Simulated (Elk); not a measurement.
# Momentum density of CdO (Fm-3m)

```yaml
crystal:
  lattice:
    - [0.00000, 2.34950, 2.34950]
    - [2.34950, 0.00000, 2.34950]
    - [2.34950, 2.34950, 0.00000]
  atoms:
    - { symbol: Cd, position: [0.00000, 0.00000, 0.00000] }
    - { symbol: O, position: [0.50000, 0.50000, 0.50000] }
```

Conventional cell: a = 4.699 Å, b = 4.699 Å, c = 4.699 Å, α = 90.00°, β = 90.00°, γ = 90.00°. Cd (atom 1) has 6 O at 2.35 Å as nearest neighbours. Around O (atom 2) lie 6 Cd at 2.35 Å.

Unless marked otherwise, the numbers come from PBEsol, all-electron APW+lo in Elk 11.2.3 with local patches, scalar-relativistic. k mesh 10×10×10, Fermi-Dirac smearing of 0.027 eV, RKmax 7.5. Cell and positions are as listed in the database, not relaxed.

The momentum density of the 24 electrons in bands (cores left out) is summed up to 8 bohr⁻¹ and integrated over planes: J(p) = ∬ ρ(p) d²p⊥, in electrons a cell per bohr⁻¹, impulse approximation, no correlation correction.

**Question.** What are the directional profiles (Cartesian directions)?

**Answer.** 

| p (bohr⁻¹) | J[100] | J[110] | J[111] |
| --- | --- | --- | --- |
| 0.00 | 7.377 | 7.402 | 7.541 |
| 0.25 | 7.222 | 7.332 | 7.309 |
| 0.50 | 6.649 | 6.707 | 6.698 |
| 0.75 | 5.920 | 5.860 | 5.849 |
| 1.00 | 5.033 | 4.916 | 4.846 |
| 1.25 | 4.061 | 3.920 | 3.965 |
| 1.50 | 3.223 | 3.174 | 3.186 |
| 1.75 | 2.421 | 2.522 | 2.519 |
| 2.00 | 1.851 | 1.968 | 1.953 |
| 2.25 | 1.436 | 1.465 | 1.471 |
| 2.50 | 1.098 | 1.087 | 1.092 |
| 2.75 | 0.821 | 0.793 | 0.797 |
| 3.00 | 0.606 | 0.581 | 0.572 |
| 3.25 | 0.420 | 0.411 | 0.409 |
| 3.50 | 0.288 | 0.290 | 0.291 |
| 3.75 | 0.202 | 0.208 | 0.210 |
| 4.00 | 0.146 | 0.157 | 0.154 |

**Question.** How many electrons have |p| along the first direction under 4 bohr⁻¹?

**Answer.** Twice the area under J[100] is 22.51 (the cutoff trims the planes, and the coarse grid in p adds an error of a per cent or so) of 24; the rest lies at higher momentum, in the tails that orthogonality to the cores and any tightly bound shells give, or beyond the cutoff.

Known limits: this read-out of Elk was held against a second program or published values on a few crystals only; momentum cutoff trims the tails of tight shells; anisotropy of a metal carries mesh noise.

The Elk run behind this (2 atoms in its input, one SCF iteration) took 46 s (wall time) on one thread of Arm Neoverse V2. The command was `OMP_NUM_THREADS=1 elk`. The host was shared with other jobs.
